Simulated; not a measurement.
SrC$_{2}$

```
Sr C
1.0
    -2.05715    2.05715    3.38300
     2.05715   -2.05715    3.38300
     2.05715    2.05715   -3.38300
Sr C
1 2
Direct
  0.00000 0.00000 0.00000
  0.41200 0.41200 0.00000
  0.58800 0.58800 0.00000
```

Atom numbers follow the list: Sr1, C2, C3.

The cell comes from COD entry 1522125, which wasn't checked; take it as a given geometry.

Method: DFT, PBEsol, all-electron LAPW, scalar-relativistic.

Sampling and basis: a Γ-centred 14×14×14 k mesh, Fermi–Dirac smearing of 0.03 eV, basis error target 0.5 meV/atom, no spin polarisation.

* Löwdin charges (with 0.22 e of the cell spilling out of the atomic basis, so their sizes and signs hang on that basis): Sr1 1.60, C2 -0.69 e
* Pressure at this cell: 4.99 GPa
* Smallest direct gap on the path: 2.56 eV
* Stress xx, yy, zz (compression positive): -2.18, -2.18, 19.33 GPa
* Volume per atom: 19.09 Å³

Problem. Band gap: what does the calculation give?

Solution. 1.80 eV, indirect from the line Γ–M (0.5, 0.5, -0.5) to X (0, 0, 0.5).

Problem. Give the computed value. Largest force.

Solution. 6.593 eV/Å on C3.

The run behind this (3 atoms in its input) needed 7.6 min of wall time on one thread of Arm Neoverse V2, with a peak memory of 3.2 GiB. The command was `dft run input.yaml --threads 1 --pin off --max-ram 4096MiB --backend cpu --events-out ev --progress --plain --runs-dir out`. The host was shared, so the time is rough. The program was a development build.
